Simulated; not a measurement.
## MnAu under changes of volume

One of the cells (16.827 Å³/atom); the others are scaled copies at fixed shape and fractional positions:

```
Au Mn
1.0
     3.18872    0.00000    0.00000
     0.00000    3.18872    0.00000
     0.00000    0.00000    3.30986
Au Mn
1 1
Direct
  0.00000 0.00000 0.00000
  0.50000 0.50000 0.50000
```

The cell comes from a database or a generator and needn't be the stable form of this composition.

```yaml
Program: an electronic-structure code
Functional: r2SCAN
Potentials_or_basis: built-in PAW
Cutoff: "500 eV (not typed: the program's choice for these potentials)"
k_mesh: 8 × 8 × 8
Occupations: fermi-dirac, width 0.05 eV
Spin: collinear spin, ferromagnetic start
Starting_moments: "[0.0, 4.0] μB"
```

```csv
volume (Å³/atom),energy over the lowest point (meV/atom),pressure (GPa),moment (μB per cell)
15.818,15.27,6.7,4.28
16.154,?,?,?
16.491,0.00,0.7,4.32
16.827,1.12,-1.7,4.34
17.164,7.12,-3.9,4.36
17.500,17.35,-5.8,4.39
17.837,31.29,-7.4,4.41
```

Q: What does the run at 16.154 Å³/atom give?

A: Energy over the lowest point 4.47 meV/atom; pressure 3.5 GPa; moment 4.30 μB per cell.

Worked out: A Birch-Murnaghan fit of order 3 (a polynomial in V^(-2/3)) to the other rows has its minimum at 16.59 Å³/atom with B0 = V·E''(V) = 126 GPa and B' = 5.7 at fixed shape and positions, which overstates the stiffness. It gives 4.45 meV/atom at 16.154 Å³/atom, against the run's 4.47, and -dE/dV = 3.6 GPa, against 3.5. A straight line through the other rows of the moment, of slope 0.065 μB per Å³/atom, gives 4.30 μB, against the run's 4.30.

Energies are extrapolated to zero smearing.

Caveats: the magnetic or orbital state may not be the lowest; the PAW data sets come from PBE, with cores solved anew for the run's functional, which leaves a small shift of forces and pressure.

Timing: 7 timed runs behind this (r2SCAN single point; inputs of 2 atoms) needed 9 to 12 s of wall time each (median 12 s), on 2 threads of AMD EPYC 7R43 (Zen 3). Launch command: `dft run input.yaml --threads 2 --pin off --max-ram 5632MiB --backend cpu --events-out ev --progress --plain --runs-dir out`. The hosts were shared, and the program was a development build.
